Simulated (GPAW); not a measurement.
Runs of GPAW 26.7.0 on Ru. Symmetry: P6_3/mmc, No. 194, hexagonal system. Conventional cell: a = 2.706 Å, b = 2.706 Å, c = 4.282 Å, α = 90.00°, β = 90.00°, γ = 120.00°. Around Ru (site symmetry -6m2) lie 12 Ru at 2.65 to 2.71 Å. 

| task | level | potentials or basis | spin | cell | band path | band points | spin axis theta (degrees) | spin axis phi (degrees) | data set | gap on the mesh (eV) | pressure (GPa) |
| --- | --- | --- | --- | --- | --- | --- | --- | --- | --- | --- | --- |
| band structure | mBEEF | GPAW PAW data sets (gpaw-data 1.2.1), pw | SOC, no magnetisation | as given | GMKGALHA,LM,KH | 60 | 0 | 0 | - | - | -10.3 |
| band structure | LDA | JTH PAW 2.0, LDA, pw | off | as given | GMKGALHA,LM,KH | 80 | - | - | Ru jth | - | -13.0 |
| relaxation of cell and atoms | OLYP+D4 | PAW data sets generated in the run's folder for this functional, pw | off | relaxed to -2 GPa | - | - | - | - | - | none | -2.0 |
| band structure | OLYP | PAW data sets generated in the run's folder for this functional, pw | SOC, no magnetisation | as given | GMKGALHA,LM,KH | 60 | 54.7 | 45 | - | - | (a) |
| band structure | revTPSS | GPAW PAW data sets (gpaw-data 1.2.1), pw | SOC, no magnetisation | as given | GMKGALHA,LM,KH | 80 | 90 | 45 | - | - | -6.1 |
| relaxation of cell and atoms | BLYP+D4 | PAW data sets generated in the run's folder for this functional, pw | off | relaxed | - | - | - | - | - | none | 0.0 |

Alike in all rows: k mesh 8 × 8 × 5; cutoff (eV) 600; smearing fermi-dirac 0.05 eV.

Q: Estimate the missing entries.

A: (a) -2.1.

Caveats: spin-orbit coupling was added after a scalar SCF, so levels and gaps hold it while energy, forces, pressure and moments don't (some runs); this program's spin-orbit splittings come out too wide for heavy elements (some runs); the PAW data sets were made with another functional, which shifts forces and pressure a little (some runs); the real-space grid changes only in steps as the cell moves (some runs); pairwise dispersion overbinds metals, which lowers pressure and volume (some runs); the program truncates these outside data sets (some runs).

A k mesh can miss the band edges, and rows without SOC leave out spin-orbit coupling on Ru.

A gap of «none» marks a metal or a gap under the smearing width.

Runs at the PBE level aren't shown here.

Wall time of the runs with 2 atoms in the input: OLYP band structure, 30 s; LDA band structure, 38 s; OLYP+D4 cell relaxation, 81 s; mBEEF band structure, 87 s; BLYP+D4 cell relaxation, 93 s; revTPSS band structure, 97 s. They ran on one thread of Arm Neoverse N1 or Arm Neoverse V1. The times give a sense of scale, and aren't a controlled comparison. The hosts were shared with other jobs, which can slow a run.
